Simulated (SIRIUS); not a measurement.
LaSe:

```xyz
2
Lattice="0.0000 3.0300 3.0300 3.0300 0.0000 3.0300 3.0300 3.0300 0.0000" Properties=species:S:1:pos:R:3 pbc="T T T"
La    0.0000    0.0000    0.0000
Se    3.0300    3.0300    3.0300
```

* Program: SIRIUS 7.12.0
* Task: single point
* Functional: PBE
* Potentials or basis: all-electron FP-LAPW
* Cutoff: 168 eV
* Basis: apw+lo standard
* k mesh: 8 × 8 × 8
* Occupations: fermi-dirac, width 0.05 eV
* Spin: no spin polarisation

On this cell: largest force zero by symmetry; band gap on the k mesh none (metal or under the smearing width).

The same run follows on a disturbed copy (atoms moved at random):

```
La Se
1.0
     0.00000    3.03000    3.03000
     3.03000    0.00000    3.03000
     3.03000    3.03000    0.00000
La Se
1 1
Direct
  0.00798 0.00200 0.98853
  0.49705 0.49449 0.50852
```

Question: What does the disturbed cell give?

Answer: The energy (extrapolated to zero smearing) moves by +8.3 meV/atom; largest force 0.456 eV/Å; band gap on the k mesh none (metal or under the smearing width).

Forces in eV/Å, atoms in the order of the input:
```
La   0.236  0.171 -0.351
Se  -0.235 -0.171  0.349
```

Cost: of two timed runs behind this (PBE single point; inputs of 2 atoms), the shorter needed 2.4 min of wall time and the longer 7.5 min, on one thread of Arm Neoverse N1 or Arm Neoverse V1. The hosts were shared with other jobs, which can slow a run.
